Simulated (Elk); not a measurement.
CuPd (Skaergaardite): equation of state with LDA

The system is CuPd (Skaergaardite).

```xyz
2
Lattice="2.9880 0.0000 0.0000 0.0000 2.9880 0.0000 0.0000 0.0000 2.9880" Properties=species:S:1:pos:R:3 pbc="T T T"
Pd    1.4940    1.4940    1.4940
Cu    0.0000    0.0000    0.0000
```

| Item | Value |
| --- | --- |
| Program | Elk 11.2.3 (patched build) |
| Task | equation of state |
| Functional | LDA |
| Potentials or basis | APW+lo converged |
| rgkmax | 10 |
| k mesh | 9 × 9 × 9 |
| Occupations | fermi-dirac, width 0.05 eV |
| Spin | no spin polarisation |

```yaml
Equilibrium_volume: "12.57 Å³/atom (rough: see the caveat)"
Bulk_modulus: 207 GPa (rough)
```

Energy against volume, from the lowest point:
```tsv
volume (Å³/atom)	energy (meV/atom)
12.538	0.00
12.805	2.65
13.072	11.77
13.339	26.69
13.605	46.54
13.872	70.76
14.139	98.81
```

All runs of the series together: 3.5 min on 2 threads of Arm Neoverse V2 (shared host).

Caveat: the minimum lies near or beyond the end of the volumes run.
